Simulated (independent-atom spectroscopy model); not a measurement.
## Electron backscattering and penetration of MnHO₂

Material: MnHO₂, density 4.189 g/cm³ (from a cell in the Crystallography Open Database). Monte Carlo simulation with 6000 electron tracks, free-atom Dirac elastic cross sections and the Joy-Luo stopping power; no straggling, secondaries or channelling.

Beam tilt 0° from the normal.

```
beam (keV)  backscatter coefficient  mean exit energy / beam energy  depth holding 99 % of tracks (nm)  median deposition depth (nm)  radius holding 90 % of exits (nm)
         7                     0.19                            0.63                                350                           130                                210
        30                     0.19                            0.62                               4200                          1500                               2600
        50                     0.19                            0.62                              10000                          3600                               6200
```

Run: 1.7 s of CPU time on 1 thread of Intel(R) Xeon(R) Processor @ 2.60GHz (shared host), peak memory 0.87 GiB.
